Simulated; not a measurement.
ScCu under strain

Computed with DFT PBE, scalar-relativistic, plane waves, PAW. (420 eV cutoff, 14×14×14 k-mesh, Gaussian smearing of 0.10 eV, no spin polarisation)

Reference structure (relaxed):

```xyz
2
Lattice="3.2587 0.0000 0.0000 0.0000 3.2587 0.0000 0.0000 0.0000 3.2587" Properties=species:S:1:pos:R:3 pbc="T T T"
Sc    1.6293    1.6293    1.6293
Cu    0.0000    0.0000    0.0000
```

Deformation: shear that moves c along a by the strain times its height over the a-b plane, the cell held and the atoms relaxed, all within the symmetry that the strain leaves. Energies are extrapolated to zero smearing.

| strain (%) | ΔE (meV/atom) | a (Å) | b (Å) | c (Å) |
| --- | --- | --- | --- | --- |
| +0.0 | 0.0 | 3.259 | 3.259 | 3.259 |
| +1.0 | 0.3 | 3.259 | 3.259 | 3.259 |
| +2.0 | 1.0 | 3.259 | 3.259 | 3.259 |
| +3.0 | 2.3 | 3.259 | 3.259 | 3.260 |
| +4.0 | 4.2 | 3.259 | 3.259 | 3.261 |
| +6.0 | 9.5 | 3.259 | 3.259 | 3.265 |

(1) What stiffness (1/V) d²E/dε² at zero strain does a cubic fit over all points give?

## Answers

(1) A cubic fit gives (1/V) d²E/dε² = 47 GPa at zero strain (the shear constant for this plane and direction).

Time and hardware: 6 of the runs behind this (PBE single point; inputs of 2 atoms) took 3.5 to 42 s of wall time each (median 42 s), on one thread (processor not recorded). Launch command of the longest: `dft run input.yaml --threads 1 --pin off --max-ram 1331MiB --backend cpu --events-out ev --progress --plain --runs-dir out`. The program was a development build.
